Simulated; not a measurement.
(CH3)2NH on a (100) slab of InP (Fm-3m (No. 225)), 3 planes, outer planes InP (top) and InP (bottom), 1 a cell of 59.8 Å², relaxed and still whole (its atoms last):

```xyz
34
Lattice="7.7337 0.0000 0.0000 0.0000 7.7337 0.0000 0.0000 0.0000 25.0351" Properties=species:S:1:pos:R:3 pbc="T T T"
In    1.9334    1.9334    8.0000
In    1.9334    5.8003    8.0000
In    5.8003    1.9334    8.0000
In    5.8003    5.8003    8.0000
P     3.8669    3.8669    8.0000
P     3.8669    0.0000    8.0000
P     0.0000    3.8669    8.0000
P     0.0000    0.0000    8.0000
In    3.8593    3.8639   10.7537
In    3.8705   -0.0064   10.7564
In   -0.0020    3.8722   10.7620
In    0.0101    0.0040   10.7516
P     5.8019    5.7939   10.6932
P     5.8040    1.9365   10.7335
P     1.9307    5.7938   10.7757
P     1.9365    1.9389   10.6911
In    5.8007    5.8065   13.3259
In    5.7954    1.9521   13.4056
In    1.9365    5.8342   13.5403
In    1.9301    1.9481   13.3331
P     0.0969    0.1106   13.5299
P    -0.1272    3.9446   13.5772
P     3.9875   -0.0662   13.5376
P     3.7693    3.7701   13.5528
C     3.1706    5.8830   16.6463
N     1.9146    5.5071   15.9908
C     0.7280    6.0517   16.6554
H     3.1654    5.6270   17.7201
H     3.3291    6.9633   16.5335
H     3.9988    5.3615   16.1517
H     1.8419    4.4867   15.9400
H     0.7124    5.8022   17.7302
H    -0.1684    5.6454   16.1709
H     0.7167    7.1426   16.5371
```

All numbers below come from DFT PBE+D3(BJ), scalar-relativistic, plane waves, PAW. Settings: cutoff 420 eV, Γ-centred mesh 3×3×1 on the computed 34-atom cell, Gaussian smearing of 0.10 eV; no spin polarisation. The cell repeats along c with a dipole correction in the vacuum.

It binds with 0.87 eV a molecule against the clean slab and the free molecule (no zero-point or thermal terms); its shortest contact is N–In 2.47 Å. Take first-order desorption with no barrier to adsorption, no reaction on the face and an assumed prefactor of 10^13 s⁻¹.

Q: How long does a molecule stay at 473 K?

A: τ = ν⁻¹·exp(E/k_BT) with k_BT = 0.0408 eV: E/k_BT = 21.3, so τ ≈ 2×10^-4 s. At about one hit a site a second (10⁻⁶ mbar) the coverage is near τ × 1 s⁻¹, so a layer needs roughly 5×10^-3 mbar.

Q: Where does its peak lie in a desorption experiment heated at 5 K/s?

A: The peak obeys E/(k_B·T_p²) = (ν/β)·exp(−E/k_BT_p). Solving gives T_p ≈ 329 K (E/k_BT_p = 30.7). An error of 0.1 eV in E moves it by about 38 K, and larger molecules have larger prefactors, which lowers it.

Q: Is this physisorption or chemisorption?

A: The tightest contact, N–In 2.47 Å, is 1.16 times the sum of covalent radii, and deformation and lateral interaction add up to +0.07 eV; about 0.07 e cross the plane between them. It lies between the two: closer or more distorted than a van der Waals contact, longer than a covalent bond.

The clean reference is an ideal cut relaxed in this small cell. Real faces with dangling bonds reconstruct or are passivated, and a lower clean face would weaken the binding, shorten τ and lower T_p.

The molecule may also break up before it leaves, which wasn't tried.

Spin polarisation was left out, and a magnetic state may lie lower.

The reference crystal is the rock-salt form of InP, which isn't its usual structure.

Wall-clock times, where recorded: PBE+D3(BJ) cell relaxation (2 atoms), 4.3 s; PBE+D3(BJ) single point (3 runs, 10 to 34 atoms), 12 to 64 s each; PBE+D3(BJ) relaxation (5 runs, 10 to 34 atoms), 37 s to 63 min each. They ran on 4 threads of various Arm Neoverse and Intel Xeon processors. Launch command of the longest: `dft run input.yaml --threads 4 --pin off --max-ram 10240MiB --backend cpu --events-out ev --progress --plain --runs-dir out`. This isn't a like-for-like benchmark. The hosts were shared, and the program was a development build.
